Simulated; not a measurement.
Equation of state of Rb

```cif
data_structure
_symmetry_space_group_name_H-M 'P 1'
_symmetry_Int_Tables_number 1
_cell_length_a 4.9916
_cell_length_b 4.9916
_cell_length_c 4.9916
_cell_angle_alpha 107.416
_cell_angle_beta 107.416
_cell_angle_gamma 113.665
_cell_volume 95.35
loop_
_atom_site_label
_atom_site_type_symbol
_atom_site_fract_x
_atom_site_fract_y
_atom_site_fract_z
_atom_site_occupancy
Rb1 Rb 0.00000 0.00000 0.00000 1
```

The runs use the primitive cell with vectors (-2.955, 2.955, 2.731), (2.955, -2.955, 2.731), (2.955, 2.955, -2.731) Å, to which the k mesh refers.

The cell is the one relaxed in the Materials Project (mp-639755), not relaxed further here; entries there can be hypothetical.

Levels of theory: DFT, r2SCAN, all-electron LAPW, scalar-relativistic; DFT, r2SCAN, PAW with the program's default frozen-core files, scalar-relativistic.

For LAPW: a Γ-centred 10×10×10 k mesh, Fermi–Dirac smearing of 0.08 eV, basis error target 0.5 meV/atom, no spin polarisation. PAW takes a cutoff of 500 eV at this cell (files made with PBE, cores remade for this functional). The runs share mesh, smearing and spin set-up. Plane-wave (PAW) pressures include the program's estimate of the Pulay term.

The cell above is scaled evenly, with fractional coordinates and shape held.

```
V/V(cell)  V (Å³/atom)  P, LAPW (GPa)  P, PAW (GPa)  free energy over the lowest listed, PAW (meV/atom)
   0.9405       89.678           0.17          0.17                                                 2.7
   0.9800       93.445           0.05          0.05                                                 0.2
   1.0000       95.352          -0.01         -0.01                                                 0.0
   1.0200       97.259          -0.06         -0.06                                                 0.4
   1.0600      101.073              ?             ?                                                   ?
```

(1) Fill in the row V/V(cell) = 1.0600.

(2) What do Birch–Murnaghan fits to the pressures give?

Results:

(1) P, LAPW (GPa) = -0.14, P, PAW (GPa) = -0.14, free energy over the lowest listed, PAW (meV/atom) = 2.8.

(2) LAPW: V0 = 95.15 Å³/atom, B0 = 3 GPa, B0′ = 3.7; PAW: V0 = 95.09 Å³/atom, B0 = 3 GPa, B0′ = 3.7.

Timing: 10 timed runs behind this needed 6.5 to 29 s of wall time each (median 11 s), on one thread of Intel Xeon Platinum 8259CL (Skylake/Cascade Lake). Launch command: `dft run input.yaml --threads 1 --pin off --max-ram 2048MiB --backend cpu --events-out ev --progress --plain --runs-dir out`. The hosts were shared, and the program was a development build.
